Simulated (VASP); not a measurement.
The system is GeRh.

```
CELL_PARAMETERS angstrom
4.90839 0.00000 0.00000
0.00000 4.90839 0.00000
0.00000 0.00000 4.90839
ATOMIC_POSITIONS crystal
Ge 0.16628 0.33372 0.66628
Ge 0.33372 0.66628 0.16628
Ge 0.66628 0.16628 0.33372
Ge 0.83372 0.83372 0.83372
Rh 0.88221 0.61779 0.38221
Rh 0.61779 0.38221 0.88221
Rh 0.38221 0.88221 0.61779
Rh 0.11779 0.11779 0.11779
```

The cell is a database's computed one.

```yaml
Program: VASP 6.6.1
Task: relaxation of cell and atoms
Functional: LDA
Potentials_or_basis: VASP PAW LDA potentials, release 64 (Ge_d, Rh_pv)
Cutoff: 600 eV
k_mesh: 8 × 8 × 8
Occupations: methfessel-paxton, width 0.1 eV
Spin: no spin polarisation
```

At the start: pressure -6.5 GPa; volume 14.78 Å³/atom.

Task: How do energy, volume and symmetry change on relaxing?

Result: Over 18 steps the energy falls by 16.4 meV/atom and the volume is 13.97 Å³/atom (-5.5 %); space group P2_13 (No. 198, to 0.05 Å).

Step by step:
```tsv
step	energy change (eV)	largest force (eV/Å)	pressure (GPa)	volume (Å³)
1	0.0000	0.0362	-6.45	118.25
2	0.1681	0.7264	13.50	108.36
3	-0.0783	0.2158	-0.15	114.54
4	-0.0783	0.2213	-0.01	114.47
5	-0.0873	0.1975	-0.07	114.20
6	-0.1084	0.1399	0.10	113.38
7	-0.1281	0.0744	0.64	111.76
8	-0.1290	0.0666	0.72	111.39
9	-0.0997	0.1247	-4.32	113.77
10	-0.1307	0.0556	-0.15	111.82
11	-0.1307	0.0544	-0.30	111.84
12	-0.1307	0.0556	-0.14	111.83
13	-0.1309	0.0519	0.08	111.62
14	-0.1312	0.0138	0.02	111.72
15	-0.1312	0.0127	0.02	111.71
16	-0.1313	0.0094	-0.24	111.74
17	-0.1313	0.0102	-0.15	111.74
18	-0.1313	0.0097	-0.05	111.73
```

Final structure:
```
Ge Rh
1.0
     4.81644    0.00000    0.00000
     0.00000    4.81644    0.00000
     0.00000    0.00000    4.81644
Ge Rh
4 4
Direct
  0.16186 0.33814 0.66186
  0.33814 0.66186 0.16186
  0.66186 0.16186 0.33814
  0.83814 0.83814 0.83814
  0.86861 0.63139 0.36861
  0.63139 0.36861 0.86861
  0.36861 0.86861 0.63139
  0.13139 0.13139 0.13139
```

The LDA cell relaxation behind this (8 atoms in its input) took 9.3 min on 4 MPI ranks of Intel Xeon 6975P-C (Granite Rapids). Command: `mpirun -np 4 vasp_std > vasp.out`. The host was shared with other jobs.
